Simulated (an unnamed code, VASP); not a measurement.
## One calculation of TlCl, two programs

```
Tl Cl
1.0
     3.83400    0.00000    0.00000
     0.00000    3.83400    0.00000
     0.00000    0.00000    3.83400
Tl Cl
1 1
Direct
  0.00000 0.00000 0.00000
  0.50000 0.50000 0.50000
```

Alike in both runs: functional PBEsol; k mesh 7 × 7 × 7; occupations fermi-dirac, width 0.05 eV; no spin polarisation.

```csv
,VASP,unnamed code
version,VASP 6.6.1,unnamed code
potentials or method,"VASP PAW PBE potentials, release 64 (Tl_d, Cl)",unnamed-code PAW
plane-wave cutoff (eV),520,420
valence electrons in the cell,20,20
task,single point,band structure
```

```csv
,VASP,unnamed code,unnamed code less VASP
gap on the k mesh at the Fermi level (eV),2.42,2.42,-0.004
least direct gap on the mesh (eV),2.42,2.42,-0.004
pressure (GPa),-1.4,-1.4,+0.06
```

With one functional, cell and mesh, what is left measures potentials, basis and numerics.

Caveats: the PAW data sets were made with another functional, which shifts forces and pressure a little (VASP); spin-orbit coupling is left out, which as a rule narrows the gap of such compounds by several tenths of an eV (VASP); an odd mesh through Γ misses points on the zone boundary, where band edges often lie (VASP); spin-orbit coupling is left out, which moves the levels of the heavy elements (unnamed code); the PAW data sets come from PBE, with cores solved anew for the run's functional, which leaves a small shift of forces and pressure (unnamed code). Expect the measured gap to be larger: semilocal functionals such as PBEsol lack the derivative discontinuity.

Cost of the runs:

|  | VASP | unnamed code |
| --- | --- | --- |
| wall time | not given | 1.4 s |
| run on | 1 core | 2 threads |
| processor | Intel Xeon Platinum 8559C (Emerald Rapids) | Arm Neoverse V2 |
| launch command | `mpirun -np 1 vasp_std > vasp.out` | `dft run input.yaml --threads 2 --pin off --max-ram 5632MiB --backend cpu --events-out ev --progress --plain --runs-dir out` |

Each run was timed once on a host shared with other jobs, which can slow it. A run may also have computed things that aren't shown. The unnamed code was a development build. These times show the scale of the cost.
